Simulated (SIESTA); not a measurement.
K2Se: equation of state with LDA

K2Se:

```
Se K
1.0
     0.00000    3.83800    3.83800
     3.83800    0.00000    3.83800
     3.83800    3.83800    0.00000
Se K
1 2
Cartesian
  0.0000 0.0000 0.0000
  5.7570 5.7570 5.7570
  1.9190 1.9190 1.9190
```

* Program: SIESTA 5.4.2
* Task: equation of state
* Functional: LDA
* Potentials or basis: PseudoDojo 0.4 standard (LDA files)
* Basis: DZP (energy shift 0.003 Ry; two zetas on semicore shells; d shell added on K)
* Grid cutoff: 800 Ry
* Energy shift: 0.003 Ry
* k mesh: 6 × 6 × 6
* Occupations: fermi-dirac, width 0.05 eV
* Spin: no spin polarisation

```json
{
 "Equilibrium volume": "34.63 Å³/atom (rough: see the caveat)",
 "Bulk modulus": "19.8 GPa (rough)"
}
```

Energy against volume, from the lowest point:
```
volume (Å³/atom)  energy (meV/atom)
          35.428               0.00
          36.182               2.95
          36.936               7.51
          37.690              13.64
          38.444              21.14
          39.197              29.86
          39.951              39.74
```

All runs of the series together: 4.9 min on 1 thread of Intel(R) Xeon(R) 6975P-C (Granite Rapids), on a shared host.

Caveat: the minimum lies near or beyond the end of the volumes run; the basis of atomic orbitals isn't converged, which shifts pressures, moduli and gaps.
